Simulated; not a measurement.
## Ti$_{3}$Ag: what symmetry allows forces and stress to be

```
CELL_PARAMETERS angstrom
4.18700 0.00000 0.00000
0.00000 4.18700 0.00000
0.00000 0.00000 3.95000
ATOMIC_POSITIONS crystal
Ti 0.00000 0.50000 0.50000
Ti 0.50000 0.00000 0.50000
Ti 0.58956 0.50000 0.00000
Ag 0.00000 0.00000 0.00000
```

All numbers below come from an electronic-structure code, DFT PBE, scalar-relativistic, plane waves, PAW.

Settings: cutoff 420 eV, Γ-centred mesh 10×10×10 on the computed 4-atom cell, Gaussian smearing of 0.10 eV; no spin polarisation.

This distorted cell has space group Pmm2, with 4 operations.

Q: Without a calculation: in which directions can each atom feel a force?

A: A force must be left unchanged by every operation that keeps its atom in place, so it lies in the space that those operations leave fixed. Atoms that the group maps onto each other feel forces of one size.
```json
{"atom": "Ti1", "site symmetry": "mm2", "operations at the site": "4", "equivalent to atom": "1", "allowed force (Cartesian)": "along (1.00, 0.00, 0.00)"}
{"atom": "Ti2", "site symmetry": "mm2", "operations at the site": "4", "equivalent to atom": "2", "allowed force (Cartesian)": "along (1.00, 0.00, 0.00)"}
{"atom": "Ti3", "site symmetry": "mm2", "operations at the site": "4", "equivalent to atom": "3", "allowed force (Cartesian)": "along (1.00, 0.00, 0.00)"}
{"atom": "Ag4", "site symmetry": "mm2", "operations at the site": "4", "equivalent to atom": "4", "allowed force (Cartesian)": "along (1.00, 0.00, 0.00)"}
```

That leaves 4 independent force components of 12, tied by 1 condition that the forces sum to zero, so 3 remain. A relaxation in this cell that keeps the symmetry moves the atoms in these directions alone.

Q: And the stress tensor?

A: It must be invariant under the point group, which leaves 3 independent components: yz, xz, xy vanish.

Q: Do the computed values obey this?

A: Yes. Forces (eV/Å):
```
Ti1  1.089  0.000  0.000
Ti2 -0.050  0.000  0.000
Ti3 -2.042  0.000  0.000
Ag4  1.003  0.000  0.000
```

Stress (GPa, compression positive, xx yy zz yz xz xy): 0.28 0.43 2.96 0.00 0.00 0.00. The program imposes the same operations on density, forces and stress, so this confirms the analysis and is no independent test of the calculation.

The PBE single point behind this (4 atoms in its input) needed 57 s of wall time on one thread (processor not recorded). The command was `dft run input.yaml --threads 1 --pin off --max-ram 1331MiB --backend cpu --events-out ev --progress --plain --runs-dir out`. The program was a development build.
